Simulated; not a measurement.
MnIr:

```
CELL_PARAMETERS angstrom
2.72590 0.00000 0.00000
0.00000 2.72590 0.00000
0.00000 0.00000 3.64300
ATOMIC_POSITIONS crystal
Ir 0.00000 0.00000 0.00000
Mn 0.50000 0.50000 0.50000
```

| Quantity | Value |
| --- | --- |
| Program | unnamed code |
| Task | single point |
| Functional | PBE |
| Potentials or basis | built-in PAW |
| Cutoff | 420 eV (not typed: the program's choice for these potentials) |
| k mesh | 10 × 10 × 7 |
| Occupations | fermi-dirac, width 0.05 eV |
| Spin | collinear spin, ferromagnetic start |
| Starting moments | [0.6, 4.0] μB |

On this cell: pressure -10.3 GPa; largest force under 0.003 eV/Å; net moment 1.59 μB per cell; site moments Ir -0.13; Mn +1.73 μB; band gap on the k mesh none (metal or under the smearing width).

The same run follows on a disturbed copy (atoms moved at random, drawn with an rms of 0.05 Å):

```xyz
2
Lattice="2.7259 0.0000 0.0000 0.0000 2.7259 0.0000 0.0000 0.0000 3.6430" Properties=species:S:1:pos:R:3 pbc="T T T"
Ir   -0.0386    0.0369   -0.0050
Mn    1.3639    1.3913    1.8302
```

Q: What does the disturbed cell give?

A: The energy (extrapolated to zero smearing) moves by +2.2 meV/atom; pressure -10.2 GPa; largest force 0.204 eV/Å; net moment 1.58 μB per cell; site moments Ir -0.13; Mn +1.72 μB; band gap on the k mesh none (metal or under the smearing width).

Forces on the atoms (eV/Å):
```
Ir   0.174 -0.038  0.098
Mn  -0.174  0.038 -0.098
```

Stress tensor (GPa, compression positive):
```
-12.67  -0.03   0.12
 -0.03 -12.71  -0.03
  0.12  -0.03  -5.25
```

Caveats: the starting moments weren't kept.

Run times: of two timed runs behind this (PBE single point; inputs of 2 atoms), the shorter took 4.7 s of wall time and the longer 43 s, on 2 threads of Arm Neoverse V1. Launch command: `dft run input.yaml --threads 2 --pin off --max-ram 5120MiB --backend cpu --events-out ev --progress --plain --runs-dir out`. The hosts were shared with other jobs. The program was a development build.
